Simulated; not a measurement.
**Deforming MgF₂**

```
CELL_PARAMETERS angstrom
4.62130 0.00000 0.00000
0.00000 4.62130 0.00000
0.00000 0.00000 3.01590
ATOMIC_POSITIONS crystal
Mg 0.00000 0.00000 0.00000
Mg 0.50000 0.50000 0.50000
F 0.30280 0.30280 0.00000
F 0.19720 0.80280 0.50000
F 0.69720 0.69720 0.00000
F 0.80280 0.19720 0.50000
```

Atom numbers follow the list: Mg1, Mg2, F3, F4, F5, F6.

The geometry is COD entry 9007534, unchecked; take it as a test cell.

Computed with an electronic-structure code, DFT, LDA, all-electron PAW with datasets made for the crystal, scalar-relativistic.

Sampling and basis: a Γ-centred 5×5×7 k mesh, Fermi–Dirac smearing of 0.02 eV, cutoff 400 eV (chosen by the program for this cell), no spin polarisation.

The unchanged cell is at -2.96 GPa.

Semilocal functionals give too small gaps.

x, y and z are the Cartesian axes of the cell as listed; fractional coordinates follow a strain, and an engineering shear is twice the off-diagonal strain component.

Vzz stands for the principal value of largest size of the field-gradient tensor, whatever its axis.

Question: With this change (equal xy, yz and zx engineering shear strains of -2 %), what becomes of the energy and stress and forces and field gradients and gap?

Answer: Energy change +3 meV/atom; stress change (xx, yy, zz, yz, xz, xy) 0.14, 0.14, 0.15, 1.34, 1.34, 1.99 GPa, compression positive; change of the force on F3 (-0.002, -0.002, -0.119) eV/Å; Vzz in 10²¹ V/m²: Mg1 0.57 → 0.65 (η = 0.54), Mg2 0.57 → -0.88 (η = 0.64), F3 -4.88 → -4.82 (η = 0.33), F4 -4.88 → -4.94 (η = 0.44); gap on the k mesh 6.88 → 6.87 eV.

Question: With this change (equal xy, yz and zx engineering shear strains of +1 %), what becomes of the energy and stress and forces and field gradients and gap?

Answer: Energy change under 1 meV/atom; stress change (xx, yy, zz, yz, xz, xy) 0.03, 0.03, 0.03, -0.63, -0.63, -0.96 GPa, compression positive; change of the force on F5 (0.005, 0.005, -0.053) eV/Å; Vzz in 10²¹ V/m²: Mg1 0.57 → -0.54 (η = 0.94), Mg2 0.57 → 0.68 (η = 0.18), F3 -4.88 → -4.90 (η = 0.42), F4 -4.88 → -4.85 (η = 0.34); gap on the k mesh 6.88 → 6.88 eV.

Question: With this change (equal xy, yz and zx engineering shear strains of +3 %), what becomes of the energy and stress and forces and field gradients and gap?

Answer: Energy change +6 meV/atom; stress change (xx, yy, zz, yz, xz, xy) 0.31, 0.31, 0.30, -1.85, -1.85, -2.81 GPa, compression positive; change of the force on F3 (-0.024, -0.024, 0.149) eV/Å; Vzz in 10²¹ V/m²: Mg1 0.57 → -0.78 (η = 0.16), Mg2 0.57 → 1.18 (η = 0.06), F3 -4.88 → -4.94 (η = 0.51), F4 -4.88 → -4.82 (η = 0.26); gap on the k mesh 6.88 → 6.87 eV.

With equal xy, yz and zx engineering shear strains of -3 %: energy change +7 meV/atom; stress change (xx, yy, zz, yz, xz, xy) 0.31, 0.31, 0.34, 2.05, 2.05, 3.02 GPa, compression positive; change of the force on F3 (-0.009, -0.009, -0.188) eV/Å; Vzz in 10²¹ V/m²: Mg1 0.57 → 0.69 (η = 0.91), Mg2 0.57 → -1.21 (η = 0.48), F3 -4.88 → -4.78 (η = 0.32), F4 -4.88 → -4.97 (η = 0.47); gap on the k mesh 6.88 → 6.87 eV.

Question: With this change (equal xy, yz and zx engineering shear strains of -1 %), what becomes of the energy and stress and forces and field gradients and gap?

Answer: Energy change under 1 meV/atom; stress change (xx, yy, zz, yz, xz, xy) 0.03, 0.03, 0.04, 0.66, 0.66, 0.98 GPa, compression positive; change of the force on F3 (0.001, 0.001, -0.057) eV/Å; Vzz in 10²¹ V/m²: Mg1 0.57 → 0.61 (η = 0.24), Mg2 0.57 → -0.61 (η = 0.97), F3 -4.88 → -4.85 (η = 0.35), F4 -4.88 → -4.90 (η = 0.42); gap on the k mesh 6.88 → 6.88 eV.

Question: With this change (equal xy, yz and zx engineering shear strains of +2 %), what becomes of the energy and stress and forces and field gradients and gap?

Answer: Energy change +3 meV/atom; stress change (xx, yy, zz, yz, xz, xy) 0.14, 0.14, 0.14, -1.25, -1.25, -1.89 GPa, compression positive; change of the force on F3 (-0.013, -0.013, 0.102) eV/Å; Vzz in 10²¹ V/m²: Mg1 0.57 → -0.66 (η = 0.48), Mg2 0.57 → 0.91 (η = 0.07), F3 -4.88 → -4.92 (η = 0.46), F4 -4.88 → -4.83 (η = 0.30); gap on the k mesh 6.88 → 6.87 eV.

Timing: 7 timed runs behind this (inputs of 6 atoms) took 9.3 to 14 s of wall time each (median 13 s), on 2 threads of various Arm Neoverse and Intel Xeon processors. Launch command: `dft run input.yaml --threads 2 --pin off --max-ram 8192MiB --backend cpu --events-out ev --progress --plain --runs-dir out`. The hosts were shared with other jobs. The program was a development build.
